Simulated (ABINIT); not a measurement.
# SnSe2 (P-3m1) in ABINIT: a series of runs, part 2 of 3

ABINIT 10.8.3 (patched build). The steps go on from the part before.

### 4 Single point, LDA

run.abi

```
# Pseudopotentials
pp_dirpath "./"
pseudos "Sn.upf, Se.upf"

# Structure
acell 3*1.0
rprim
     7.2017462609     0.0000000000     0.0000000000
    -3.6008731305     6.2368952135     0.0000000000
     0.0000000000     0.0000000000    11.5953595007
ntypat 2
znucl 50 34
natom 3
typat 1 2 2
xred
     0.0000000000     0.0000000000     0.0000000000
     0.6666666667     0.3333333333     0.7510000000
     0.3333333333     0.6666666667     0.2490000000

# Plane-wave basis
ecut 1061.244064 eV

# k points
kptopt 1
ngkpt 6 6 4
nshiftk 1
shiftk 0.0 0.0 0.0

# Exchange and correlation
ixc 7

# Bands and occupations
nband 28
occopt 3
tsmear 0.05 eV

# SCF cycle
nstep 100
tolvrs 1.0e-10

# Output
iomode 3
prtwf 0
prtden 0
prteig 0
prtebands 0
enunit 1
prtvol 2
```

Potentials or basis: PseudoDojo NC SR LDA v0.4.1 standard.

Started as:

```
$ abinit run.abi > log 2>&1
```

run.abo:

```text
.Version 10.8.3 of ABINIT
 Symmetries : space group P-3 m 1 (#164); Bravais hP (primitive hexag.)
================================================================================
 Values of the parameters that define the memory need of the present run
     intxc =       0    ionmov =       0      iscf =       7    lmnmax =       6
     lnmax =       6     mgfft =      72  mpssoang =       3    mqgrid =    3260
     natom =       3  nloc_mem =       1    nspden =       1   nspinor =       1
    nsppol =       1      nsym =      12    n1xccc =    2501    ntypat =       2
    occopt =       3   xclevel =       1
       mpw =        6078          nfft =      145800          nkpt =          24
================================================================================
================================================================================

--------------------------------------------------------------------------------
------------- Echo of variables that govern the present computation ------------
--------------------------------------------------------------------------------
 -outvars: echo values of preprocessed input variables --------
            acell      1.0000000000E+00  1.0000000000E+00  1.0000000000E+00 Bohr
              amu      1.18710000E+02  7.89600000E+01
             ecut      3.90000000E+01 Hartree
           enunit           1
              ixc           7
         kptrlatt        6    0    0      0    6    0      0    0    4
          kptrlen      4.32104776E+01
            natom           3
            nband          28
            ngfft          45      45      72
             nkpt          24
            nstep         100
             nsym          12
           ntypat           2
           occopt           3
           prtden           0
        prtebands           0
           prteig           0
           prtvol           2
            prtwf           0
            rprim      7.2017462609E+00  0.0000000000E+00  0.0000000000E+00
                      -3.6008731305E+00  6.2368952135E+00  0.0000000000E+00
                       0.0000000000E+00  0.0000000000E+00  1.1595359501E+01
          spgroup         164
           tolvrs      1.00000000E-10
           tsmear      1.83746611E-03 Hartree
            typat      1  2  2
           xangst      0.0000000000E+00  0.0000000000E+00  0.0000000000E+00
                       1.9054999987E+00  1.1001409372E+00  4.6081359969E+00
                      -1.7639782332E-11  2.2002818744E+00  1.5278639990E+00
            xcart      0.0000000000E+00  0.0000000000E+00  0.0000000000E+00
                       3.6008731304E+00  2.0789650712E+00  8.7081149850E+00
                      -3.3334357529E-11  4.1579301423E+00  2.8872445157E+00
             xred      0.0000000000E+00  0.0000000000E+00  0.0000000000E+00
                       6.6666666667E-01  3.3333333333E-01  7.5100000000E-01
                       3.3333333333E-01  6.6666666667E-01  2.4900000000E-01
            znucl       50.00000   34.00000

================================================================================

 chkinp: Checking input parameters for consistency.

================================================================================
== DATASET  1 ==================================================================

--- !DatasetInfo
iteration_state: {dtset: 1, }
[... 233 lines left out ...]
    3     -0.00000000001764     2.20028187435677     1.52786399896299

 cartesian forces (hartree/bohr) at end:
    1     -0.00000000000000    -0.00000000000000    -0.00000000000000
    2     -0.00000000000000     0.00000000000000    -0.00945199257213
    3     -0.00000000000000    -0.00000000000000     0.00945199257213
 frms,max,avg= 4.4557120E-03 9.4519926E-03   0.000E+00  0.000E+00  0.000E+00 h/b

 cartesian forces (eV/Angstrom) at end:
    1     -0.00000000000000    -0.00000000000000    -0.00000000000000
    2     -0.00000000000000     0.00000000000000    -0.48604100015927
    3     -0.00000000000000    -0.00000000000000     0.48604100015927
 frms,max,avg= 2.2912192E-01 4.8604100E-01   0.000E+00  0.000E+00  0.000E+00 e/A
 length scales=  1.000000000000  1.000000000000  1.000000000000 bohr
              =  0.529177210544  0.529177210544  0.529177210544 angstroms
 Fermi (or HOMO) energy (eV) =   3.96435   Average Vxc (eV)= -10.40242
 Eigenvalues (   eV  ) for nkpt=  24  k points:
 kpt#   1, nband= 28, wtk=  0.00694, kpt=  0.0000  0.0000  0.0000 (reduced coord)
 -43.40049  -43.40049  -43.40028  -43.40028  -43.34976  -43.34976  -43.34923  -43.34923
 -43.33133  -43.33121  -17.56315  -17.56315  -17.51879  -17.50567  -17.50567  -10.44569
  -8.66256   -2.53820    2.92523    2.92523    3.24275    3.24275    3.63465    4.47783
   6.43073    8.16417    8.16417   11.67872
 kpt#   2, nband= 28, wtk=  0.04167, kpt=  0.1667  0.0000  0.0000 (reduced coord)
 -43.40044  -43.40040  -43.40031  -43.40025  -43.34987  -43.34987  -43.34940  -43.34934
 -43.33133  -43.33121  -17.57717  -17.55388  -17.51423  -17.50837  -17.50363  -10.16965
  -8.49056   -2.52740    0.88500    2.03373    2.09503    3.52579    3.60334    5.80902
   7.15791    8.32527    8.64075   10.81396
 kpt#   3, nband= 28, wtk=  0.04167, kpt=  0.3333  0.0000  0.0000 (reduced coord)
 -43.40047  -43.40037  -43.40006  -43.40001  -43.35000  -43.34994  -43.34965  -43.34937
 -43.33126  -43.33117  -17.60881  -17.54259  -17.52479  -17.49214  -17.49042   -9.42894
  -8.19107   -3.09153   -0.49285    0.72977    1.24928    3.06451    3.42370    5.03300
   7.45546    9.03167    9.32733   10.21759
 kpt#   4, nband= 28, wtk=  0.02083, kpt=  0.5000  0.0000  0.0000 (reduced coord)
 -43.40040  -43.40035  -43.39992  -43.39984  -43.35000  -43.34994  -43.34964  -43.34941
[... 88 lines left out ...]
 kpt#  22, nband= 28, wtk=  0.04167, kpt=  0.1667  0.1667  0.5000 (reduced coord)
 -43.40038  -43.40035  -43.40013  -43.40011  -43.34979  -43.34973  -43.34967  -43.34960
 -43.33124  -43.33119  -17.59375  -17.55142  -17.51699  -17.50626  -17.49027   -9.50091
  -8.49417   -2.69406    0.03427    0.82480    1.71678    2.68396    2.79964    5.75785
   8.05011    9.37887    9.45379   10.09439
 kpt#  23, nband= 28, wtk=  0.08333, kpt=  0.3333  0.1667  0.5000 (reduced coord)
 -43.40038  -43.40033  -43.40000  -43.39999  -43.34987  -43.34977  -43.34974  -43.34962
 -43.33115  -43.33113  -17.60950  -17.55410  -17.52101  -17.49430  -17.48126   -8.75018
  -8.24062   -3.67293   -0.97188    0.12879    0.95037    2.94047    3.13290    5.39381
   8.17156    8.98302    9.23119   10.29611
 kpt#  24, nband= 28, wtk=  0.01389, kpt=  0.3333  0.3333  0.5000 (reduced coord)
 -43.40020  -43.40015  -43.40013  -43.40013  -43.34989  -43.34976  -43.34976  -43.34960
 -43.33108  -43.33108  -17.58412  -17.58412  -17.50429  -17.50429  -17.48438   -8.29604
  -8.29604   -3.92640   -0.62074   -0.62074   -0.13424    3.26573    3.26573    6.06000
   8.22409    8.22409    9.71860   11.69312
 Total charge density [el/Bohr^3]
)     Maximum=    2.4405E+00  at reduced coord.    0.7556    0.4000    0.7222
)Next maximum=    2.4405E+00  at reduced coord.    0.6444    0.4000    0.7222
)     Minimum=    1.3046E-04  at reduced coord.    0.0000    0.0000    0.0000
)Next minimum=    4.6887E-04  at reduced coord.    0.3333    0.6667    0.2500
   Integrated=    4.6000E+01

--- !EnergyTerms
iteration_state     : {dtset: 1, }
comment             : Components of total free energy in Hartree
kinetic             :  2.03703836796158E+02
hartree             :  9.60901684105147E+01
xc                  : -6.94723384785812E+01
Ewald energy        : -1.70524007114037E+02
psp_core            :  7.88137892783727E+00
local_psp           : -2.64461717363011E+02
non_local_psp       : -1.24192328179852E+02
internal            : -3.20975007000972E+02
'-kT*entropy'       : -3.58562155390795E-06
total_energy        : -3.20975010586593E+02
total_energy_eV     : -8.73417498837963E+03
band_energy         : -3.92676103268874E+01
...

 Cartesian components of stress tensor (hartree/bohr^3)
  sigma(1 1)= -3.40924056E-06  sigma(3 2)=  0.00000000E+00
  sigma(2 2)= -3.40924032E-06  sigma(3 1)=  0.00000000E+00
  sigma(3 3)= -5.18208193E-05  sigma(2 1)=  1.21290023E-13

-Cartesian components of stress tensor (GPa)         [Pressure=  5.7508E-01 GPa]
- sigma(1 1)= -1.00303320E-01  sigma(3 2)=  0.00000000E+00
- sigma(2 2)= -1.00303313E-01  sigma(3 1)=  0.00000000E+00
- sigma(3 3)= -1.52462114E+00  sigma(2 1)=  3.56847568E-09

== END DATASET(S) ==============================================================
================================================================================

 -outvars: echo values of variables after computation  --------
            acell      1.0000000000E+00  1.0000000000E+00  1.0000000000E+00 Bohr
           etotal     -3.2097501059E+02
            fcart     -0.0000000000E+00 -0.0000000000E+00 -5.7824115866E-19
                      -0.0000000000E+00  1.0361483261E-27 -9.4519925721E-03
                      -0.0000000000E+00 -1.0361483261E-27  9.4519925721E-03
            rprim      7.2017462609E+00  0.0000000000E+00  0.0000000000E+00
                      -3.6008731305E+00  6.2368952135E+00  0.0000000000E+00
                       0.0000000000E+00  0.0000000000E+00  1.1595359501E+01
           strten     -3.4092405612E-06 -3.4092403235E-06 -5.1820819306E-05
                       0.0000000000E+00  0.0000000000E+00  1.2129002295E-13
           xangst      0.0000000000E+00  0.0000000000E+00  0.0000000000E+00
                       1.9054999987E+00  1.1001409372E+00  4.6081359969E+00
                      -1.7639782332E-11  2.2002818744E+00  1.5278639990E+00
             xred      0.0000000000E+00  0.0000000000E+00  0.0000000000E+00
                       6.6666666667E-01  3.3333333333E-01  7.5100000000E-01
                       3.3333333333E-01  6.6666666667E-01  2.4900000000E-01
 Calculation completed.
```

Results:

| Property | Result |
| --- | --- |
| Free energy | -8734.1750 eV |
| Pressure | 0.6 GPa |
| Largest force | 0.486 eV/Å |
| Band gap on the k mesh | 0.66 eV, indirect (least direct gap 0.84 eV) |
| Valence electrons inside the program's atomic spheres | Sn 10.51; Se 13.24 |

Forces on the atoms (eV/Å):
```
Sn   0.000  0.000  0.000
Se   0.000  0.000 -0.486
Se   0.000  0.000  0.486
```

Caveat: spin-orbit coupling is left out, which moves the levels of the heavy elements. A k mesh can miss the band edges.

### 5 Single point, PBEsol

run.abi, as its differences from that of step 4:

```diff
@@ -14,9 +14,9 @@
 typat 1 2 2
-xred
+xcart
      0.0000000000     0.0000000000     0.0000000000
-     0.6666666667     0.3333333333     0.7510000000
-     0.3333333333     0.6666666667     0.2490000000
+     1.9055000002     1.1001409378     4.6081360000
+    -0.0000000002     2.2002818760     1.5278640000 Angstrom
 
 # Plane-wave basis
-ecut 1061.244064 eV
+ecut 39.0
 
@@ -29,3 +29,3 @@
 # Exchange and correlation
-ixc 7
+ixc -116133
```

Potentials or basis: PseudoDojo NC SR PBEsol v0.4.1 standard.

Started as:

```
$ abinit run.abi > log 2>&1
```

run.abo:

```text
.Version 10.8.3 of ABINIT
 Symmetries : space group P-3 m 1 (#164); Bravais hP (primitive hexag.)
================================================================================
 Values of the parameters that define the memory need of the present run
     intxc =       0    ionmov =       0      iscf =       7    lmnmax =       6
     lnmax =       6     mgfft =      72  mpssoang =       3    mqgrid =    3260
     natom =       3  nloc_mem =       1    nspden =       1   nspinor =       1
    nsppol =       1      nsym =      12    n1xccc =    2501    ntypat =       2
    occopt =       3   xclevel =       2
       mpw =        6078          nfft =      145800          nkpt =          24
================================================================================
================================================================================

--------------------------------------------------------------------------------
------------- Echo of variables that govern the present computation ------------
--------------------------------------------------------------------------------
 -outvars: echo values of preprocessed input variables --------
            acell      1.0000000000E+00  1.0000000000E+00  1.0000000000E+00 Bohr
              amu      1.18710000E+02  7.89600000E+01
             ecut      3.90000000E+01 Hartree
           enunit           1
              ixc     -116133
         kptrlatt        6    0    0      0    6    0      0    0    4
          kptrlen      4.32104776E+01
            natom           3
[... 419 lines left out ...]
Ewald energy        : -1.70524007068079E+02
psp_core            :  8.01988239896419E+00
local_psp           : -2.61099744020082E+02
non_local_psp       : -1.27393530422488E+02
internal            : -3.20883833307718E+02
'-kT*entropy'       : -2.02842507893929E-06
total_energy        : -3.20883835336143E+02
total_energy_eV     : -8.73169398342354E+03
band_energy         : -3.90273038437607E+01
...

 Cartesian components of stress tensor (hartree/bohr^3)
  sigma(1 1)= -6.33012536E-05  sigma(3 2)=  0.00000000E+00
  sigma(2 2)= -6.33012534E-05  sigma(3 1)=  0.00000000E+00
  sigma(3 3)= -1.17567351E-04  sigma(2 1)=  1.22935777E-13

-Cartesian components of stress tensor (GPa)         [Pressure=  2.3946E+00 GPa]
- sigma(1 1)= -1.86238718E+00  sigma(3 2)=  0.00000000E+00
- sigma(2 2)= -1.86238717E+00  sigma(3 1)=  0.00000000E+00
- sigma(3 3)= -3.45895087E+00  sigma(2 1)=  3.61689542E-09

== END DATASET(S) ==============================================================
================================================================================

 -outvars: echo values of variables after computation  --------
            acell      1.0000000000E+00  1.0000000000E+00  1.0000000000E+00 Bohr
           etotal     -3.2088383534E+02
            fcart     -0.0000000000E+00 -4.6051036716E-28 -0.0000000000E+00
                      -2.9911025750E-28  7.4832934663E-28 -1.2082734802E-02
                       2.9911025750E-28 -2.8781897947E-28  1.2082734802E-02
            rprim      7.2017462609E+00  0.0000000000E+00  0.0000000000E+00
                      -3.6008731305E+00  6.2368952135E+00  0.0000000000E+00
                       0.0000000000E+00  0.0000000000E+00  1.1595359501E+01
           strten     -6.3301253636E-05 -6.3301253395E-05 -1.1756735056E-04
                       0.0000000000E+00  0.0000000000E+00  1.2293577664E-13
           xangst      0.0000000000E+00  0.0000000000E+00  0.0000000000E+00
                       1.9054999987E+00  1.1001409372E+00  4.6081359979E+00
                      -1.7639077327E-11  2.2002818744E+00  1.5278639979E+00
             xred      0.0000000000E+00  0.0000000000E+00  0.0000000000E+00
                       6.6666666667E-01  3.3333333333E-01  7.5100000017E-01
                       3.3333333333E-01  6.6666666667E-01  2.4899999983E-01
 Calculation completed.
```

Hardware: 1 thread of Arm Neoverse V1, shared host.

What came out:

| Item | Value |
| --- | --- |
| Free energy | -8731.6940 eV |
| Pressure | 2.4 GPa |
| Largest force | 0.621 eV/Å |
| Band gap on the k mesh | 0.72 eV, indirect (least direct gap 0.97 eV) |
| Valence electrons inside the program's atomic spheres | Sn 10.49; Se 13.22 |

Forces on the atoms (eV/Å):
```
Sn   0.000  0.000  0.000
Se   0.000  0.000 -0.621
Se   0.000  0.000  0.621
```

Levels at points of the mesh, in eV from the valence-band top:
```
           k point  band 19  band 20  band 21  band 22  band 23  band 24  band 25  band 26  band 27  band 28
(0.00, 0.00, 0.00)    -0.71    -0.71    -0.41    -0.41     0.00     0.97     2.84     4.57     4.57     8.03
(0.50, 0.00, 0.00)    -4.53    -2.94    -2.71    -1.24    -0.32     1.08     3.69     5.33     5.42     7.21
(0.00, 0.00, 0.50)    -2.08    -0.80    -0.80    -0.25    -0.25     2.37     2.80     4.30     4.30     8.05
(0.50, 0.00, 0.50)    -4.99    -2.55    -2.02    -0.87    -0.72     0.79     4.16     4.75     5.73     6.29
```

Caveat: spin-orbit coupling is left out, which moves the levels of the heavy elements; this functional lacks dispersion, which binds the layers, so the pressure and a relaxed spacing across them are unreliable.

(Part 2 of 3 ends here.)
